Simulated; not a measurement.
# Al2O3 (R-3): a series of runs

Aim: see how the results for Al2O3 move with the level of theory and the settings. Levels: LDA, PBE. Tasks: band structure.

Program: an electronic-structure code. These are calculated values, not measurements. Logs are shortened: lines on timing, memory, paths and dates and some standing lists are left out, and cuts for length are marked.

### 1 The crystal as given

It takes space group R-3 (No. 148, trigonal). The conventional cell has a = 4.798 Å, b = 4.798 Å, c = 13.388 Å, α = 90.00°, β = 90.00°, γ = 120.00°. Al (site symmetry 3) has 6 O at 1.83 to 2.00 Å as nearest neighbours. Al (site symmetry -3) has 6 O at 1.92 Å as nearest neighbours. Around Al (site symmetry -3) lie 6 O at 1.91 Å. Around O (site symmetry 1) lie 4 Al at 1.83 to 2.00 Å.

Measurements of this composition are mostly on another form, of space group No. 167.

### 2 Band structure, LDA

Input file input.yaml:

```yaml
crystal:
  lattice:
    - [2.3988000139, 1.3849478338, 4.4627087]
    - [-2.3988000139, 1.3849478338, 4.4627087]
    - [0.0, -2.7698956675, 4.4627087]
  atoms:
    - { symbol: Al, position: [0.69319815, 0.69319815, 0.69319815] }
    - { symbol: Al, position: [0.30680185, 0.30680185, 0.30680185] }
    - { symbol: Al, position: [0.5, 0.5, 0.5] }
    - { symbol: Al, position: [0.0, 0.0, 0.0] }
    - { symbol: O, position: [0.10797252, 0.39603771, 0.72036147] }
    - { symbol: O, position: [0.27963853, 0.89202748, 0.60396229] }
    - { symbol: O, position: [0.60396229, 0.27963853, 0.89202748] }
    - { symbol: O, position: [0.39603771, 0.72036147, 0.10797252] }
    - { symbol: O, position: [0.72036147, 0.10797252, 0.39603771] }
    - { symbol: O, position: [0.89202748, 0.60396229, 0.27963853] }
hamiltonian:
  xc: lda
  pseudopotentials: { kind: paw }
kpoints:
  mp_grid: { grid: [7, 7, 7] }
  band_path:
    path:
      - [[0.0, 0.0, 0.0], [0.5, 0.0, 0.0], [0.5, 0.2308730922, -0.2308730922]]
      - [[0.7691269078, 0.5, 0.2308730922], [0.5, 0.5, 0.5], [0.0, 0.0, 0.0], [0.3654365461, 0.0, -0.3654365461]]
      - [[0.6345634539, 0.3654365461, 0.0], [0.5, 0.5, 0.0], [0.6345634539, 0.6345634539, 0.2308730922], [0.5, 0.5, 0.5]]
      - [[0.5, 0.0, 0.0], [0.7691269078, 0.3654365461, 0.3654365461]]
    npoints: 10
scf:
  occupations: { method: fermi_dirac, width: 0.05 }
  n_extra_bands: 25
output:
  forces: true
  stress: true
  eigenvalues: true
  fatbands: true
  write_density: true
  write_potential: true
  elf: true
  volumetric_format: npy
```

Potentials or basis: built-in PAW.

Command:

```sh
dft run input.yaml --threads 4 --pin off --max-ram 11264MiB --backend cpu --events-out ev --progress --plain --runs-dir out
```

Log:

```text
Warning: RAYON_NUM_THREADS=4 ignored (pool sized by the plan → 4); use --threads N
scf.n_extra_bands = 25 over 24 filled bands (N_el = 48.0): the run solves 49 bands
Engine: dft, x86_64-unknown-linux-gnu
Pseudopotentials: kind: paw
Pseudopotential: Al, paw, valence charge 3, recommended cutoff 420 eV (normal), Al.paw
Pseudopotential: O, paw, valence charge 6, recommended cutoff 420 eV (normal), O.paw
Functional definition: SPW92
  exchange = slater_x
  correlation = pw_c
Crystal: 10 atoms, lattice volume = 88.956 Å³
Basis set: ecut = 420 eV, 1725 PW (Γ)
Bands: 49, of which v1, the nominal top of the filled ones, is band 24 counted from 1 (23 counted from 0)
Symmetry: 6 space group operations
Space group: R-3 (ITA 148), of the structure as read, at distance tolerance 4.5e-5 Å
k-points: 60 of 343
Non-local potential: Al, projectors of the file, l = 0: 2, l = 1: 2, l = 2: 1
Non-local potential: O, projectors of the file, l = 0: 2, l = 1: 2, l = 2: 1
PAW form: soft (Blöchl's): semilocal exchange-correlation on the pseudo side does not see the compensation charge
PAW frozen core: Al, regenerated for the run's functional, and the local potential with it (the file was generated under x = pbe(κ = 0.804, μ = 0.2195149727645171), c = pbe(β = 0.06672455060314922))
PAW frozen core: O, regenerated for the run's functional, and the local potential with it (the file was generated under x = pbe(κ = 0.804, μ = 0.2195149727645171), c = pbe(β = 0.06672455060314922))
PAW one-centre angular grid: Al, 110 points (default); XC on 64 Gauss nodes
PAW one-centre angular grid: O, 110 points (default); XC on 64 Gauss nodes
Initial density: superposition of atomic densities (neutral atoms: chi_scale 0, normalization atom), corrected by the library's trained network
Initial wavefunctions: pseudopotential atomic-orbital guess
Functional: x = slater, c = lda
SCF iter   1: F=—  HF=-5399.083934 eV  |F-HF|=—  |Δ(HF+E_count)|=         —  Δρ=1.65e-2  dr2=2.10e-1  ethr=1.77e-3  ⟨swp⟩=6.0  Hψ=14546  notcnv=0  defer=453
preconditioner: auto → Resta (q_TF=auto, 2.462 Å⁻¹)  ε∞=2.8  [insulator: Δε(μ)=5.832 eV  Ē_g=20.330 eV  σ=0.050 eV  W_gap=1.00  n_scr=20 (ndim 8)  ℏωp=27.3 eV  f_vac=0.004  D(μ)=0.00/eV (n_scr^D=0)  ε∞_Penn≈2.8]
SCF iter   2: F=—  HF=-5399.028729 eV  |F-HF|=—  |Δ(HF+E_count)|=   5.52e-2  Δρ=6.83e-3  dr2=4.05e-2  ethr=4.38e-4  ⟨swp⟩=2.0  Hψ=3789  notcnv=0  defer=1129
SCF iter   3: F=—  HF=-5399.017106 eV  |F-HF|=—  |Δ(HF+E_count)|=   1.16e-2  Δρ=1.24e-3  dr2=6.86e-4  ethr=8.43e-5  ⟨swp⟩=2.0  Hψ=3262  notcnv=0  defer=1129
SCF iter   4: F=—  HF=-5399.016895 eV  |F-HF|=—  |Δ(HF+E_count)|=   2.11e-4  Δρ=3.66e-4  dr2=9.13e-5  ethr=1.43e-6  ⟨swp⟩=2.0  Hψ=3108  notcnv=0  defer=1129
SCF iter   5: F=—  HF=-5399.016865 eV  |F-HF|=—  |Δ(HF+E_count)|=   3.00e-5  Δρ=5.43e-5  dr2=1.69e-6  ethr=1.90e-7  ⟨swp⟩=2.0  Hψ=2890  notcnv=0  defer=1129
SCF iter   6: F=-5399.016865 eV  HF=-5399.016865 eV  |F-HF|=1.37e-8  |Δ(HF+E_count)|=   8.18e-8  Δρ=8.20e-6  dr2=5.16e-8  ethr=2.08e-10  ⟨swp⟩=17.0  Hψ=24116  notcnv=0
SCF 1 converged in 6 iterations: F = -5399.016865 eV  dr2 = 5.16e-8
NSCF: frozen V_eff on 94 k-points
SCF converged after 6 iterations
Free energy (F): -5399.016865 eV
Harris-Foulkes:  -5399.016865 eV  (|F-HF|=1.37e-8)
Internal energy: -5399.016865 eV  (E = F + TS)
E sigma→0 (E₀):  -5399.016865 eV
Fermi energy:    9.714355 eV
--- Per-component energies (eV) ---
  E_band       = 18.910279
  E_kinetic    = 1175.925293
  E_local      = -2143.638941  (includes V_loc(G=0)·N_el)
  E_nonlocal   = 338.599013
  E_hartree    = 790.544099
  E_xc         = -603.819391
  E_vxc        = -691.647050  (∫ρ·V_xc dr)
  E_paw        = -2660.076515  (= ΣΔE_a)
  E_vpaw       = -241.427278  (= ΣTr[D̂ρ^β])
  E_aug_tail   = 0.015453  (compensation charges beyond the density's cutoff)
  E_ewald      = -2297.370271
  E_core_change = 0.804395  (= ΣΔE_core)
  E_smearing   = -0.000000  (= −TS)
  E_closure    = 0.000000  (closes the sum)
  Σ components = -5399.016865   (vs F -5399.016865, Δ=0.00e0)
--- Forces (eV/Å), atoms counted from 1 ---
  atom   1  Al    -0.00000000     0.00000000     0.01365922
  atom   2  Al     0.00000000    -0.00000000    -0.01365922
  atom   3  Al     0.00000000     0.00000000    -0.00000000
  atom   4  Al     0.00000000     0.00000000     0.00000000
  atom   5  O      0.03478846     0.03836868    -0.04766753
  atom   6  O      0.05062248    -0.01094335     0.04766753
  atom   7  O     -0.01583402     0.04931203     0.04766753
  atom   8  O      0.01583402    -0.04931203    -0.04766753
  atom   9  O     -0.05062248     0.01094335    -0.04766753
  atom  10  O     -0.03478846    -0.03836868     0.04766753
  max |Σ_I F_I| component: 0.00e0 eV/Å
--- Stress (GPa, compression-positive) ---
       -4.061034       0.000000      -0.000000
       -0.000000      -4.061034       0.000000
       -0.000000       0.000000      -3.552718
  P = ⅓ Tr σ = -3.8916 GPa (-38.916 kbar)
--- Band table (eV; the first three rows and the last of 60) ---
  k-point 0: bands = ["-12.3651", "-9.8916", "-9.5345", "-9.5345", "-9.5210", "-9.5210", "-0.0583", "1.0722", "1.4868", "1.4868", "1.7698", "2.1032", "2.1032", "3.5175", "3.7906", "5.2212", "5.2212", "5.6298", "5.6298", "5.8459", "5.8459", "6.5788", "6.6082", "6.6082", "12.6076", "15.4755", "17.2803", "18.1240", "18.1496", "18.1496", "18.8093", "19.1745", "19.1745", "19.5805", "20.3762", "20.8069", "20.8069", "20.9429", "20.9429", "22.3910", "22.6054", "23.1827", "23.4165", "23.4165", "24.5982", "24.5982", "26.7724", "27.1234", "27.1234"]
  k-point 1: bands = ["-12.2615", "-9.9324", "-9.7358", "-9.6831", "-9.4377", "-9.4000", "0.0046", "0.9344", "1.2873", "1.4376", "1.9689", "2.3033", "2.4586", "3.7865", "4.1272", "4.9075", "5.0773", "5.5002", "5.6320", "5.6783", "5.7335", "6.3441", "6.5714", "6.6121", "13.0600", "15.7836", "16.8713", "17.6967", "17.9741", "18.2461", "18.6699", "19.1070", "19.4284", "19.7389", "20.1395", "20.7424", "20.7846", "20.8976", "21.2299", "22.1059", "22.4754", "22.8216", "23.6175", "23.8805", "23.9817", "24.7520", "26.1019", "26.4178", "27.1154"]
  k-point 2: bands = ["-11.9639", "-10.3164", "-9.8233", "-9.7497", "-9.4329", "-9.3496", "0.1600", "0.6351", "1.3908", "1.5688", "1.9143", "2.9635", "3.1748", "4.1372", "4.4153", "4.4962", "4.7445", "4.9886", "5.3153", "5.5936", "5.7430", "6.0787", "6.4826", "6.5399", "14.0728", "16.2704", "16.3589", "17.0296", "17.5435", "18.0635", "18.5265", "18.7780", "19.2435", "19.7380", "20.1107", "20.6391", "20.7498", "21.1643", "21.5840", "21.7460", "22.2063", "22.7165", "23.2069", "23.8061", "24.2735", "25.1124", "25.4036", "25.9619", "27.1668"]
  k-point 59: bands = ["-11.8628", "-10.5331", "-9.8258", "-9.7492", "-9.3995", "-9.3558", "0.5641", "1.1133", "1.8005", "2.0327", "2.3811", "2.4927", "2.9778", "3.5901", "3.8716", "4.2987", "4.5666", "4.8352", "5.2885", "5.3648", "5.6509", "5.7446", "6.3545", "6.5059", "15.0116", "15.2105", "16.9712", "17.6594", "18.2189", "18.5344", "18.6857", "18.8926", "19.3541", "19.4541", "19.6287", "20.7610", "20.8247", "21.1842", "21.2713", "21.9252", "22.4490", "22.6795", "22.8636", "23.3497", "23.4409", "24.1029", "26.4986", "26.5522", "27.5320"]
```

Wall time 16 s (4 threads of Intel Xeon at 2.50GHz (Skylake/Cascade Lake), shared host); peak memory 0.58 GiB.

What came out:

```
Free energy             : -5399.0169 eV
Pressure                : -3.9 GPa
Largest force           : 0.070 eV/Å
Band gap on the k mesh  : 5.98 eV, indirect (least direct gap 6.00 eV)
Band gap along the path : 5.98 eV, indirect (least direct gap 6.00 eV)
```

Forces on the atoms (eV/Å):
```
Al   0.000  0.000  0.014
Al   0.000  0.000 -0.014
Al   0.000  0.000  0.000
Al   0.000  0.000  0.000
O    0.035  0.038 -0.048
O    0.051 -0.011  0.048
O   -0.016  0.049  0.048
O    0.016 -0.049 -0.048
O   -0.051  0.011 -0.048
O   -0.035 -0.038  0.048
```

Levels at the corners of the path, in eV from the valence-band top:
```csv
point,band 20,band 21,band 22,band 23,band 24,band 25,band 26,band 27,band 28,band 29
Γ,-0.79,-0.79,-0.05,-0.02,-0.02,5.98,8.84,10.65,11.49,11.52
L,-1.00,-1.00,-0.90,-0.23,-0.23,8.96,9.10,9.32,9.51,11.38
B1,-1.06,-0.87,-0.80,-0.53,-0.31,9.01,9.29,9.67,10.08,10.21
B,-1.06,-0.87,-0.80,-0.53,-0.31,9.01,9.29,9.67,10.08,10.21
Z,-1.41,-0.82,-0.82,-0.07,-0.07,8.18,8.21,10.34,11.28,12.17
Γ,-0.79,-0.79,-0.05,-0.02,-0.02,5.98,8.84,10.65,11.49,11.52
X,-1.01,-0.87,-0.73,-0.45,-0.32,8.78,9.29,9.57,9.97,10.26
Q,-1.01,-0.87,-0.73,-0.45,-0.32,8.78,9.29,9.57,9.97,10.26
F,-1.18,-0.89,-0.78,-0.45,-0.40,9.15,9.16,9.80,10.20,10.46
P1,-1.28,-0.93,-0.76,-0.62,-0.33,9.31,9.32,9.70,10.08,10.28
Z,-1.41,-0.82,-0.82,-0.07,-0.07,8.18,8.21,10.34,11.28,12.17
L,-1.00,-1.00,-0.90,-0.23,-0.23,8.96,9.10,9.32,9.51,11.38
P,-1.28,-0.93,-0.76,-0.62,-0.33,9.31,9.32,9.70,10.08,10.28
```

Caveat: the pressure holds a Pulay correction of +1.1 GPa for the finite cutoff; the PAW data sets come from PBE, with cores solved anew for the run's functional, which leaves a small shift of forces and pressure.

### 3 Band structure, PBE

input.yaml, as its differences from that of step 2:

```diff
@@ -17,3 +17,3 @@
 hamiltonian:
-  xc: lda
+  xc: pbe
   pseudopotentials: { kind: paw }
@@ -35,6 +35,2 @@
   eigenvalues: true
-  fatbands: true
-  write_density: true
-  write_potential: true
-  elf: true
-  volumetric_format: npy
+  fatbands: false
```

Potentials or basis: built-in PAW.

Command:

```sh
dft run input.yaml --threads 4 --pin off --max-ram 11264MiB --backend cpu --events-out ev --progress --plain --runs-dir out
```

Log:

```text
Warning: RAYON_NUM_THREADS=4 ignored (pool sized by the plan → 4); use --threads N
scf.n_extra_bands = 25 over 24 filled bands (N_el = 48.0): the run solves 49 bands
[... 4 set-up lines as earlier in the session ...]
Functional definition: PBE
  parameter kappa = 0.804
  parameter beta = 0.06672455060314922
  exchange = pbe_x(kappa = kappa, mu = beta*pi^2/3)
  correlation = pbe_c(beta = beta)
Crystal: 10 atoms, lattice volume = 88.956 Å³
Basis set: ecut = 420 eV, 1725 PW (Γ), exchange–correlation on 72×72×72 points (8 copies of the dense FFT grid, shifted against one another)
Bands: 49, of which v1, the nominal top of the filled ones, is band 24 counted from 1 (23 counted from 0)
[... 2 set-up lines as earlier in the session ...]
k-points: 60 of 343
[... 7 set-up lines as earlier in the session ...]
Functional: x = pbe(κ = 0.804, μ = 0.2195149727645171), c = pbe(β = 0.06672455060314922)
SCF iter   1: F=—  HF=-5568.890668 eV  |F-HF|=—  |Δ(HF+E_count)|=         —  Δρ=2.16e-3  dr2=2.41e-3  ethr=1.77e-3  ⟨swp⟩=5.9  Hψ=14434  notcnv=0  defer=509
preconditioner: auto → Resta (q_TF=auto, 2.462 Å⁻¹)  ε∞=2.7  [insulator: Δε(μ)=6.066 eV  Ē_g=20.774 eV  σ=0.050 eV  W_gap=1.00  n_scr=20 (ndim 8)  ℏωp=27.3 eV  f_vac=0.004  D(μ)=0.00/eV (n_scr^D=0)  ε∞_Penn≈2.7]
SCF iter   2: F=—  HF=-5568.890732 eV  |F-HF|=—  |Δ(HF+E_count)|=   6.44e-5  Δρ=1.19e-3  dr2=7.21e-4  ethr=5.03e-6  ⟨swp⟩=2.0  Hψ=4724  notcnv=0  defer=867
SCF iter   3: F=—  HF=-5568.891222 eV  |F-HF|=—  |Δ(HF+E_count)|=   4.90e-4  Δρ=2.34e-4  dr2=4.40e-5  ethr=1.50e-6  ⟨swp⟩=2.0  Hψ=2895  notcnv=0  defer=867
SCF iter   4: F=—  HF=-5568.891245 eV  |F-HF|=—  |Δ(HF+E_count)|=   2.33e-5  Δρ=8.72e-5  dr2=7.39e-6  ethr=9.17e-8  ⟨swp⟩=2.4  Hψ=2910  notcnv=0  defer=867
SCF iter   5: F=—  HF=-5568.891246 eV  |F-HF|=—  |Δ(HF+E_count)|=   7.29e-7  Δρ=1.17e-5  dr2=1.30e-7  ethr=1.54e-8  ⟨swp⟩=2.0  Hψ=2854  notcnv=0  defer=867
SCF iter   6: F=-5568.891246 eV  HF=-5568.891246 eV  |F-HF|=6.12e-9  |Δ(HF+E_count)|=   1.29e-7  Δρ=2.71e-6  dr2=5.40e-9  ethr=2.08e-10  ⟨swp⟩=12.2  Hψ=17953  notcnv=0
SCF 1 converged in 6 iterations: F = -5568.891246 eV  dr2 = 5.40e-9
NSCF: frozen V_eff on 94 k-points
SCF converged after 6 iterations
Free energy (F): -5568.891246 eV
Harris-Foulkes:  -5568.891246 eV  (|F-HF|=6.12e-9)
Internal energy: -5568.891246 eV  (E = F + TS)
E sigma→0 (E₀):  -5568.891246 eV
Fermi energy:    10.115423 eV
--- Per-component energies (eV) ---
  E_band       = 33.629085
  E_kinetic    = 1184.863339
  E_local      = -2145.316992  (includes V_loc(G=0)·N_el)
  E_nonlocal   = 324.668432
  E_hartree    = 800.317360
  E_xc         = -614.060841
  E_vxc        = -697.607307  (∫ρ·V_xc dr)
  E_paw        = -2822.007469  (= ΣΔE_a)
  E_vpaw       = -233.629907  (= ΣTr[D̂ρ^β])
  E_aug_tail   = 0.015196  (compensation charges beyond the density's cutoff)
  E_ewald      = -2297.370271
  E_smearing   = -0.000000  (= −TS)
  E_closure    = -0.000000  (closes the sum)
  Σ components = -5568.891246   (vs F -5568.891246, Δ=0.00e0)
--- Forces (eV/Å), atoms counted from 1 ---
  atom   1  Al    -0.00000000     0.00000000     0.04782609
  atom   2  Al     0.00000000    -0.00000000    -0.04782609
  atom   3  Al     0.00000000     0.00000000     0.00000000
  atom   4  Al     0.00000000     0.00000000     0.00000000
  atom   5  O      0.02119985    -0.09132101     0.23054624
  atom   6  O     -0.06848638    -0.06402012    -0.23054624
  atom   7  O      0.08968624    -0.02730089    -0.23054624
  atom   8  O     -0.08968624     0.02730089     0.23054624
  atom   9  O      0.06848638     0.06402012     0.23054624
  atom  10  O     -0.02119985     0.09132101    -0.23054624
  max |Σ_I F_I| component: 1.11e-16 eV/Å
--- Stress (GPa, compression-positive) ---
        8.103355       0.000010      -0.000000
       -0.000010       8.103355      -0.000000
       -0.000000      -0.000000       7.863619
  P = ⅓ Tr σ = 8.0234 GPa (80.234 kbar)
--- Band table (eV; the first three rows and the last of 60) ---
  k-point 0: bands = ["-12.2188", "-9.8385", "-9.4983", "-9.4983", "-9.4842", "-9.4842", "0.3720", "1.4871", "1.9080", "1.9080", "2.1928", "2.5146", "2.5146", "3.9200", "4.1976", "5.5944", "5.5944", "5.9977", "5.9977", "6.2096", "6.2096", "6.9390", "6.9650", "6.9650", "13.0523", "16.0195", "17.9030", "18.7213", "18.7213", "18.7819", "19.4023", "19.7838", "19.7838", "20.1761", "20.9889", "21.4357", "21.4357", "21.5808", "21.5808", "23.0095", "23.2186", "23.8380", "24.0669", "24.0669", "25.2235", "25.2235", "27.4843", "27.7851", "27.7851"]
  k-point 1: bands = ["-12.1180", "-9.8773", "-9.6884", "-9.6390", "-9.4052", "-9.3695", "0.4329", "1.3511", "1.7060", "1.8603", "2.3848", "2.7187", "2.8624", "4.1838", "4.5246", "5.2878", "5.4531", "5.8696", "5.9990", "6.0456", "6.1000", "6.7039", "6.9291", "6.9692", "13.5114", "16.3351", "17.4703", "18.3139", "18.5732", "18.8279", "19.2615", "19.7008", "20.0352", "20.3462", "20.7581", "21.3665", "21.4078", "21.5438", "21.8834", "22.7068", "23.0968", "23.4741", "24.2730", "24.5107", "24.6290", "25.3806", "26.7711", "27.1055", "27.8096"]
  k-point 2: bands = ["-11.8290", "-10.2420", "-9.7727", "-9.7018", "-9.3996", "-9.3210", "0.5860", "1.0589", "1.7948", "1.9834", "2.3321", "3.3564", "3.5742", "4.5316", "4.7959", "4.8829", "5.1276", "5.3667", "5.6911", "5.9621", "6.1096", "6.4440", "6.8403", "6.8971", "14.5454", "16.8600", "16.9400", "17.6049", "18.1147", "18.6435", "19.1281", "19.3692", "19.8558", "20.3496", "20.7309", "21.2848", "21.3836", "21.7908", "22.1847", "22.3757", "22.8417", "23.3432", "23.8536", "24.4740", "24.9329", "25.7536", "26.0808", "26.6482", "27.8643"]
  k-point 59: bands = ["-11.7323", "-10.4454", "-9.7731", "-9.7016", "-9.3682", "-9.3274", "0.9792", "1.5303", "2.2161", "2.4410", "2.7889", "2.8865", "3.3507", "4.0012", "4.2527", "4.6916", "4.9505", "5.2253", "5.6653", "5.7397", "6.0200", "6.1107", "6.7186", "6.8664", "15.5218", "15.7280", "17.5733", "18.2999", "18.8058", "19.1136", "19.2535", "19.4942", "19.9464", "20.0591", "20.2476", "21.3851", "21.4583", "21.8405", "21.9207", "22.5598", "23.0505", "23.3331", "23.4986", "23.9983", "24.0754", "24.7305", "27.1626", "27.2204", "28.2213"]
```

Wall time 12 s (4 threads of Intel Xeon at 2.50GHz (Skylake/Cascade Lake), shared host); peak memory 0.54 GiB.

What came out:

- Free energy: -5568.8912 eV
- Pressure: 8.0 GPa
- Largest force: 0.249 eV/Å
- Band gap on the k mesh: 6.07 eV, indirect (least direct gap 6.09 eV)
- Band gap along the path: 6.06 eV, indirect (least direct gap 6.09 eV)

Forces in eV/Å, atoms in the order of the input:
```
Al   0.000  0.000  0.048
Al   0.000  0.000 -0.048
Al   0.000  0.000  0.000
Al   0.000  0.000  0.000
O    0.021 -0.091  0.231
O   -0.068 -0.064 -0.231
O    0.090 -0.027 -0.231
O   -0.090  0.027  0.231
O    0.068  0.064  0.231
O   -0.021  0.091 -0.231
```

Stress tensor (GPa, compression positive):
```
8.10 0.00 0.00
0.00 8.10 0.00
0.00 0.00 7.86
```

Levels at the corners of the path, in eV from the valence-band top:
| point | band 22 | band 23 | band 24 | band 25 | band 26 | band 27 |
| --- | --- | --- | --- | --- | --- | --- |
| Γ | -0.05 | -0.02 | -0.02 | 6.06 | 9.03 | 10.91 |
| L | -0.88 | -0.23 | -0.23 | 9.15 | 9.29 | 9.50 |
| B1 | -0.78 | -0.52 | -0.30 | 9.22 | 9.53 | 9.86 |
| B | -0.78 | -0.52 | -0.30 | 9.22 | 9.53 | 9.86 |
| Z | -0.81 | -0.07 | -0.07 | 8.29 | 8.39 | 10.59 |
| Γ | -0.05 | -0.02 | -0.02 | 6.06 | 9.03 | 10.91 |
| X | -0.72 | -0.45 | -0.32 | 8.99 | 9.51 | 9.75 |
| Q | -0.72 | -0.45 | -0.32 | 8.99 | 9.51 | 9.75 |
| F | -0.76 | -0.44 | -0.40 | 9.36 | 9.39 | 9.98 |
| P1 | -0.74 | -0.61 | -0.33 | 9.53 | 9.55 | 9.92 |
| Z | -0.81 | -0.07 | -0.07 | 8.29 | 8.39 | 10.59 |
| L | -0.88 | -0.23 | -0.23 | 9.15 | 9.29 | 9.50 |
| P | -0.74 | -0.61 | -0.33 | 9.53 | 9.55 | 9.92 |

Caveat: the pressure holds a Pulay correction of +0.8 GPa for the finite cutoff. PBE gaps usually lie below the measured ones, often by a third to a half.
